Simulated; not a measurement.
**YN: a sublattice moved along a line**

Theory: DFT PBE, scalar-relativistic, plane waves, PAW. Cutoff 420 eV, Γ-centred 12×12×12 k-points, Gaussian smearing of 0.03 eV. No spin polarisation. Energies are free energies at this smearing, counted from the undisturbed cell; pressure is positive in compression.

Zero of the scan (as given, not relaxed at this level; it stands at 2.9 GPa):

```
Y N
1.0
     0.00000    2.43850    2.43850
     2.43850    0.00000    2.43850
     2.43850    2.43850    0.00000
Y N
1 1
Direct
  0.00000 0.00000 0.00000
  0.50000 0.50000 0.50000
```

Every N atom is moved by x along the Cartesian unit vector (0.000, 1.000, 0.000); the cell and all other atoms stay fixed.

| x (Å) | ΔE (meV/cell) | force along x on the moved atoms (eV/Å) | pressure (GPa) | gap on the mesh (eV) |
| --- | --- | --- | --- | --- |
| -0.2000 | 58.1 | 0.78 | ? | ? |
| -0.1000 | 9.9 | 0.24 | 3.3 | 0.25 |
| 0.0000 | 0.0 | 0.00 | 2.9 | 0.18 |
| 0.0250 | 0.5 | -0.04 | 2.9 | 0.19 |
| 0.0500 | 2.0 | -0.09 | 3.0 | 0.20 |
| 0.0750 | 5.0 | -0.16 | ? | ? |
| 0.1250 | 17.2 | -0.34 | 3.5 | 0.29 |
| 0.1500 | 27.3 | -0.47 | 3.8 | 0.34 |
| 0.1750 | 40.8 | -0.61 | 4.2 | 0.37 |

By symmetry 0.2000 repeats -0.2000, -0.1500 repeats 0.1500, 0.1000 repeats -0.1000, -0.0500 repeats 0.0500 in energy, with the opposite slope along the path.

Q: Give the withheld values.

A: pressure (GPa) at x (Å) = -0.2000: 4.7; gap on the mesh (eV) at x (Å) = -0.2000: 0.39; pressure (GPa) at x (Å) = 0.0750: 3.1; gap on the mesh (eV) at x (Å) = 0.0750: 0.22.

Time and hardware: 9 of the runs behind this (PBE single point; inputs of 2 atoms) took 2.5 to 7.3 s of wall time each (median 5.3 s), on one thread of Arm Neoverse V1. Launch command: `dft run input.yaml --threads 1 --pin off --max-ram 2560MiB --backend cpu --events-out ev --progress --plain --runs-dir out`. The hosts were shared, and the program was a development build.
